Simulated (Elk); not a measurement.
# Pb (Fm-3m) in Elk: a series of runs, part 2 of 2

Elk 11.2.3 (patched build). The steps go on from the part before.

### Step 3. Bands dos, PBE, spin-orbit coupling, no magnetisation

elk.in

```
tasks
  0
  21
  10

xctype
  20

rgkmax
  10.0

gmaxvr
  20.0

lmaxapw
  10

lmaxo
  8

nrmtscf
  1.5

nxlo
  2

lorbcnd
  .true.

nempty
  12

epspot
  1e-06

epsengy
  1e-05

maxscl
  120

stype
  3

swidth
  0.001837466

spinorb
  .true.

wplot
  200 100 1
  -0.6 0.5

plot1d
  10 80
  0.0 0.0 0.0
  0.5 0.0 0.5
  0.5 0.25 0.75
  0.375 0.375 0.75
  0.0 0.0 0.0
  0.5 0.5 0.5
  0.625 0.25 0.625
  0.5 0.25 0.75
  0.5 0.5 0.5
  0.375 0.375 0.75

sppath
  './'

avec
  0.00000000000 4.67710995297 4.67710995297
  4.67710995297 0.00000000000 4.67710995297
  4.67710995297 4.67710995297 0.00000000000

atoms
  1
  'Pb.in'
  1
  0.0000000000 0.0000000000 0.0000000000   0.000 0.000 0.000

ngridk
  9 9 9
```

Pb.in

```
 'Pb'                                       : spsymb
 'lead'                                     : spname
  -82.0000                                  : spzn
   377702.4943                              : spmass
  0.220863E-06    2.8000    53.2955    700    : rminsp, rmt, rmaxsp, nrmt
  24                                        : nstsp
   1   0   1   2.00000  T                   : nsp, lsp, ksp, occsp, spcore
   2   0   1   2.00000  T
   2   1   1   2.00000  T
   2   1   2   4.00000  T
   3   0   1   2.00000  T
   3   1   1   2.00000  T
   3   1   2   4.00000  T
   3   2   2   4.00000  T
   3   2   3   6.00000  T
   4   0   1   2.00000  T
   4   1   1   2.00000  T
   4   1   2   4.00000  T
   4   2   2   4.00000  T
   4   2   3   6.00000  T
   4   3   3   6.00000  T
   4   3   4   8.00000  T
   5   0   1   2.00000  T
   5   1   1   2.00000  T
   5   1   2   4.00000  T
   5   2   2   4.00000  F
   5   2   3   6.00000  F
   6   0   1   2.00000  F
   6   1   1   1.00000  F
   6   1   2   1.00000  F
   1                                        : apword
    0.1500   0  F                           : apwe0, apwdm, apwve
   0                                        : nlx
   5                                        : nlorb
   0   2                                    : lorbl, lorbord
    0.1500   0  F                           : lorbe0, lorbdm, lorbve
    0.1500   1  F
   1   2                                    : lorbl, lorbord
    0.1500   0  F                           : lorbe0, lorbdm, lorbve
    0.1500   1  F
   2   2                                    : lorbl, lorbord
    0.1500   0  F                           : lorbe0, lorbdm, lorbve
    0.1500   1  F
   2   2                                    : lorbl, lorbord
    0.1500   0  F                           : lorbe0, lorbdm, lorbve
   -0.7322   0  T
   0   2                                    : lorbl, lorbord
    0.1500   0  F                           : lorbe0, lorbdm, lorbve
   -0.4439   0  T
```

Potentials or basis: APW+lo converged.

Launch:

```sh
OMP_NUM_THREADS=2 elk
```

INFO.OUT:

```text
┌─────────────────────────┐
│ Elk code version 11.2.3 │
└─────────────────────────┘

All units are atomic (Hartree, Bohr, etc.)

┌─────────────────────────────────────────────────┐
│ Ground-state run starting from atomic densities │
└─────────────────────────────────────────────────┘

Lattice vectors :
   0.000000000       4.677109953       4.677109953
   4.677109953       0.000000000       4.677109953
   4.677109953       4.677109953       0.000000000

Reciprocal lattice vectors :
 -0.6716952745      0.6716952745      0.6716952745
  0.6716952745     -0.6716952745      0.6716952745
  0.6716952745      0.6716952745     -0.6716952745

Unit cell volume      :    204.6269047
Brillouin zone volume :    1.212207231

Muffin-tin inner radius fraction :   0.1000000000E-01

Nuclei treated as point charges

Species : 1 (Pb)
 parameters loaded from : Pb.in
 name : lead
 nuclear charge    :   -82.00000000
 electronic charge :    82.00000000
 atomic mass :    377702.4943
 muffin-tin radius :    2.800000000
 number of radial points in muffin-tin :   1049
 inner part over the whole radius :   0.9991470427E-02
 number on inner part of muffin-tin    :    761
 approximate nuclear radius :   0.1047603524E-03
 number of mesh points to nuclear radius :    412
 atomic positions (lattice), magnetic fields (Cartesian) :
  1 :   0.00000000  0.00000000  0.00000000    0.00000000  0.00000000  0.00000000

Total number of atoms per unit cell :    1
Total muffin-tin volume :    91.95232258
 ratio of muffin-tin to unit cell volume :   0.4493657504

Spin treatment :
 spin-polarised
 spin-orbit coupling
 global magnetic field (Cartesian) :    0.000000000       0.000000000       0.000000000
 non-collinear magnetisation

Number of Bravais lattice symmetries :   48
[... 105 lines left out ...]
Moments :
 interstitial                :  -0.9389024492E-27 -0.4799903007E-26 -0.1641594765E-26
 muffin-tins
  species : 1 (Pb)
   atom 1                    :   0.1694353137E-22  0.1593571532E-22 -0.2566873740E-22
 total in muffin-tins        :   0.1694353137E-22  0.1593571532E-22 -0.2566873740E-22
 total moment                :   0.1694259247E-22  0.1593091542E-22 -0.2567037900E-22

┌─────────────────┐
│ Loop number : 2 │
└─────────────────┘

Energies :
 Fermi                       :     0.99428910227186E-01
 sum of occupied eigenvalues :     -12953.708101515
 electron kinetic            :      24368.728427294
 core electron kinetic       :      24240.326000923
 Coulomb                     :     -44908.518595703
 Coulomb potential           :     -36805.115821917
 nuclear-nuclear             :     -1647.8451915998
 electron-nuclear            :     -49743.601212008
 Madelung                    :     -26505.960684744
 xc potential                :     -517.32070689143
 xc effective B-field        :    -0.12403921867552E-08
 external B-field            :      0.0000000000000
 exchange                    :     -385.24448645103
 correlation                 :     -5.0532736757389
 electron entropic           :    -0.11464151133296E-03
[... 23 lines left out ...]
Moments :
 interstitial                :   0.1304343434E-25  0.2496239702E-25  0.2606385372E-25
 muffin-tins
  species : 1 (Pb)
   atom 1                    :   0.4832474955E-23 -0.2410509694E-22  0.4150167058E-22
 total in muffin-tins        :   0.4832474955E-23 -0.2410509694E-22  0.4150167058E-22
 total moment                :   0.4845518390E-23 -0.2408013454E-22  0.4152773443E-22

RMS change in Kohn-Sham potential (target) :   0.7053031794E-01 (  0.1000000000E-05)
Absolute change in total energy (target)   :    1.084491522     (  0.1000000000E-04)

[... 13 loops left out; their totals and residuals stand in TOTENERGY.OUT and RMSDVS.OUT ...]

┌──────────────────┐
│ Loop number : 16 │
└──────────────────┘

Energies :
 Fermi                       :     0.24460345166962
 sum of occupied eigenvalues :     -12943.064706744
 electron kinetic            :      24370.219120806
 core electron kinetic       :      24240.494782330
 Coulomb                     :     -44908.553335230
 Coulomb potential           :     -36802.375768030
 nuclear-nuclear             :     -1647.8451915998
 electron-nuclear            :     -49745.755912470
 Madelung                    :     -26507.365451215
 xc potential                :     -510.90805951808
 xc effective B-field        :    -0.13268448340512E-08
 external B-field            :      0.0000000000000
 exchange                    :     -385.29016032199
 correlation                 :     -5.0533487398897
 electron entropic           :    -0.94912167803848E-04
[... 23 lines left out ...]
Moments :
 interstitial                :   0.1465583942E-23  0.1702530839E-23 -0.4781377788E-23
 muffin-tins
  species : 1 (Pb)
   atom 1                    :  -0.3088123006E-22  0.1502183982E-22  0.4575051966E-22
 total in muffin-tins        :  -0.3088123006E-22  0.1502183982E-22  0.4575051966E-22
 total moment                :  -0.2941564612E-22  0.1672437066E-22  0.4096914187E-22

RMS change in Kohn-Sham potential (target) :   0.3765159772E-08 (  0.1000000000E-05)
Absolute change in total energy (target)   :   0.4251505743E-05 (  0.1000000000E-04)

Convergence targets achieved

┌──────────────────┐
│ Loop number : 17 │
└──────────────────┘

Energies :
 Fermi                       :     0.24460345154492
 sum of occupied eigenvalues :     -12943.064706766
 electron kinetic            :      24370.219120773
 core electron kinetic       :      24240.494782281
 Coulomb                     :     -44908.553335203
 Coulomb potential           :     -36802.375768001
 nuclear-nuclear             :     -1647.8451915998
 electron-nuclear            :     -49745.755912433
 Madelung                    :     -26507.365451203
 xc potential                :     -510.90805953783
 xc effective B-field        :    -0.13268448650075E-08
 external B-field            :      0.0000000000000
 exchange                    :     -385.29016032149
 correlation                 :     -5.0533487398947
 electron entropic           :    -0.94912167635048E-04
[... 23 lines left out ...]
Moments :
 interstitial                :  -0.1204394317E-23 -0.6950769233E-25 -0.2547236489E-23
 muffin-tins
  species : 1 (Pb)
   atom 1                    :   0.1802765101E-23 -0.2688406623E-22  0.2259769068E-22
 total in muffin-tins        :   0.1802765101E-23 -0.2688406623E-22  0.2259769068E-22
 total moment                :   0.5983707837E-24 -0.2695357392E-22  0.2005045419E-22

┌──────────────────────────────┐
│ Self-consistent loop stopped │
└──────────────────────────────┘

Warning : core states of species 1 leak from the muffin-tin :   0.1180104229E-02

Wrote STATE.OUT
```

stdout:

```text
┌─────────────────────────────────┐
│ Elk code version 11.2.3 started │
└─────────────────────────────────┘

Info(readinput): the functional depends on the density's gradient
 twice the muffin-tin radial points are taken where nrmtscf is not given

┌──────────────────┐
│ Current task : 0 │
└──────────────────┘

┌───────────────────┐
│ Current task : 21 │
└───────────────────┘

Info(bandstr):
 Band structure plot written to BAND_Sss_Aaaaa.OUT
 for all species and atoms

 Columns in the file are :
  distance, eigenvalue, total atomic character, l character (l = 0...3)

 Fermi energy is at zero in plot

 Vertex location lines written to BANDLINES.OUT

┌───────────────────┐
│ Current task : 10 │
└───────────────────┘

Info(writedos):
 Total density of states written to TDOS.OUT

 Partial density of states written to PDOS_Sss_Aaaaa.OUT
 for all species and atoms

 Spin-quantisation axis :    0.000000000       0.000000000       1.000000000

 Eigenvalues of a random matrix symmetrised with the site
 symmetries in the Yₗₘ basis written to ELMIREP.OUT for all
 species and atoms. Degenerate eigenvalues correspond to
 irreducible representations of each site symmetry group

 Interstitial density of states written to IDOS.OUT

 Fermi energy is at zero in plots

 DOS units are states/Hartree/unit cell

┌──────────────────┐
│ Elk code stopped │
└──────────────────┘
```

It took 65 s on 2 threads of Arm Neoverse V2, shared host; peak memory 0.22 GiB.

Results:

- Free energy: -569498.3357 eV
- Band gap along the path: none (metal or under the smearing width)
- Density of states at the Fermi level: 0.31 states/eV per cell

Levels at the corners of the path, in eV from the Fermi level:
```tsv
point	band 10	band 11	band 12	band 13	band 14	band 15	band 16	band 17	band 18	band 19
Γ	-15.78	-11.61	-11.61	5.61	5.61	8.49	8.49	8.49	8.49	9.90
X	-15.54	-6.56	-6.56	-3.25	-3.25	1.68	1.68	2.77	2.77	5.55
W	-15.65	-6.45	-6.45	-1.85	-1.85	-0.81	-0.81	0.54	0.54	10.95
K	-15.62	-6.64	-6.64	-2.37	-2.37	-0.99	-0.99	3.18	3.18	6.64
Γ	-15.78	-11.61	-11.61	5.61	5.61	8.49	8.49	8.49	8.49	9.90
L	-15.63	-7.97	-7.97	-4.14	-4.14	4.91	4.91	6.54	6.54	9.39
U	-15.62	-6.64	-6.64	-2.37	-2.37	-0.99	-0.99	3.18	3.18	6.64
W	-15.65	-6.45	-6.45	-1.85	-1.85	-0.81	-0.81	0.54	0.54	10.95
L	-15.63	-7.97	-7.97	-4.14	-4.14	4.91	4.91	6.54	6.54	9.39
K	-15.62	-6.64	-6.64	-2.37	-2.37	-0.99	-0.99	3.18	3.18	6.64
```

States per cell in windows of 1 eV (zero at the Fermi level; states under -8 eV left out):
| from (eV) | up | down | Pb1_p_up | Pb1_p_down | Pb1_s_up | Pb1_s_down | Pb1_d_up | Pb1_d_down |
| --- | --- | --- | --- | --- | --- | --- | --- | --- |
| -8.0 | 0.36 | 0.36 | 0.01 | 0.01 | 0.27 | 0.27 | 0.00 | 0.00 |
| -7.0 | 0.13 | 0.13 | 0.00 | 0.00 | 0.10 | 0.10 | 0.00 | 0.00 |
| -6.0 | 0.00 | 0.00 | 0.00 | 0.00 | 0.00 | 0.00 | 0.00 | 0.00 |
| -5.0 | 0.00 | 0.00 | 0.00 | 0.00 | 0.00 | 0.00 | 0.00 | 0.00 |
| -4.0 | 0.09 | 0.09 | 0.04 | 0.04 | 0.00 | 0.00 | 0.00 | 0.00 |
| -3.0 | 0.40 | 0.40 | 0.18 | 0.18 | 0.02 | 0.02 | 0.01 | 0.01 |
| -2.0 | 0.22 | 0.22 | 0.09 | 0.09 | 0.02 | 0.02 | 0.00 | 0.00 |
| -1.0 | 0.25 | 0.25 | 0.11 | 0.11 | 0.02 | 0.02 | 0.01 | 0.01 |
| 0.0 | 0.25 | 0.25 | 0.11 | 0.11 | 0.01 | 0.01 | 0.01 | 0.01 |
| 1.0 | 0.32 | 0.32 | 0.15 | 0.15 | 0.01 | 0.01 | 0.01 | 0.01 |
| 2.0 | 0.41 | 0.41 | 0.20 | 0.20 | 0.01 | 0.01 | 0.02 | 0.02 |
| 3.0 | 0.33 | 0.33 | 0.17 | 0.17 | 0.01 | 0.01 | 0.01 | 0.01 |
| 4.0 | 0.31 | 0.31 | 0.17 | 0.17 | 0.01 | 0.01 | 0.01 | 0.01 |
| 5.0 | 0.23 | 0.23 | 0.13 | 0.13 | 0.00 | 0.00 | 0.01 | 0.01 |
| 6.0 | 0.18 | 0.18 | 0.07 | 0.07 | 0.01 | 0.01 | 0.02 | 0.02 |
| 7.0 | 0.28 | 0.28 | 0.05 | 0.05 | 0.01 | 0.01 | 0.04 | 0.04 |

Caveat: spin-orbit coupling enters by a second variation, which tends to give splittings of heavy p shells too low and no reliable volumes; some core charge leaks from the spheres.
